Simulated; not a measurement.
Ni3Pt:

```
Pt Ni
1.0
     3.62457    0.00000    0.00000
     0.00000    3.62457    0.00000
     0.00000    0.00000    3.62457
Pt Ni
1 3
Cartesian
  0.0000 0.0000 0.0000
  1.8123 1.8123 0.0000
  0.0000 1.8123 1.8123
  1.8123 0.0000 1.8123
```

The cell comes from a database or a generator and needn't be the stable form of this composition.

Base run:

```yaml
Program: an electronic-structure code
Functional: PBEsol
Potentials_or_basis: all-electron LAPW, scalar-relativistic
Cutoff: 285 eV
Density_cutoff: 1138 eV
Basis_error_allowed: 0.002 eV/atom
k_mesh: 7 × 7 × 7
Occupations: fermi-dirac, width 0.05 eV
Spin: collinear spin, ferrimagnetic start
Starting_moments: "[0.0, 1.0, -0.5, 1.0] μB"
```

Its results: band gap on the k mesh none (metal or under the smearing width); pressure -5.0 GPa.

**Question.** The run is repeated on the same cell with these changes: spin from collinear spin, ferrimagnetic start to no spin polarisation. What comes out?

**Answer.** Band gap on the k mesh none (metal or under the smearing width); pressure -6.6 GPa.

Not every run made on this cell is shown here.

Of two timed runs behind this (PBEsol single point; inputs of 4 atoms), the shorter took 7.5 s of wall time and the longer 36 s, on 4 threads of Arm Neoverse V1. The hosts were shared, and the program was a development build.
